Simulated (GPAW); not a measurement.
Crystal: Te.

```
Te
1.0
     4.45400    0.00000    0.00000
    -2.22700    3.85728    0.00000
     0.00000    0.00000    5.92400
Te
3
Direct
  0.73100 0.73100 0.00000
  0.00000 0.26900 0.66667
  0.26900 0.00000 0.33333
```

| Item | Value |
| --- | --- |
| Program | GPAW 26.7.0 |
| Task | relaxation of cell and atoms |
| Functional | revPBE |
| Dispersion | D3(BJ) |
| Potentials or basis | the program's PAW data sets (release 1.2.1) made for this functional |
| Cutoff | 600 eV |
| Basis | pw |
| k mesh | 7 × 7 × 5 |
| Occupations | fermi-dirac, width 0.05 eV |
| Spin | no spin polarisation |

At the start: pressure -2.1 GPa; volume 33.93 Å³/atom.

Task: How do energy, volume and symmetry change on relaxing?

Result: Over 10 steps the energy falls by 31.1 meV/atom and the volume is 30.76 Å³/atom (-9.3 %); space group P3_121 (No. 152, to 0.05 Å).

The path:
```csv
step,energy change (eV),largest force (eV/Å),pressure (GPa),volume (Å³)
1,0.0000,0.1182,-2.10,101.78
2,-0.0087,0.1411,-1.87,101.13
3,-0.0511,0.3319,0.79,94.83
4,-0.0565,0.2947,0.60,94.90
5,-0.0880,0.0332,0.07,93.25
6,-0.0902,0.0188,0.05,92.68
7,-0.0906,0.0372,-0.02,92.59
8,-0.0911,0.0491,-0.08,92.51
9,-0.0922,0.0579,-0.14,92.40
10,-0.0934,0.0493,-0.16,92.29
```

Final structure:
```
CELL_PARAMETERS angstrom
4.23438 -0.00001 -0.00003
-2.11720 3.66707 0.00003
-0.00003 0.00002 5.94351
ATOMIC_POSITIONS crystal
Te 0.70641 0.70641 0.00000
Te 0.00000 0.29359 0.66667
Te 0.29359 0.00000 0.33333
```

Caveat: the real-space grid changes only in steps as the cell moves.

Timing: the revPBE+D3(BJ) cell relaxation behind this (3 atoms in its input) took 10 min (wall time) on one thread of Arm Neoverse V1. The host was shared with other jobs.
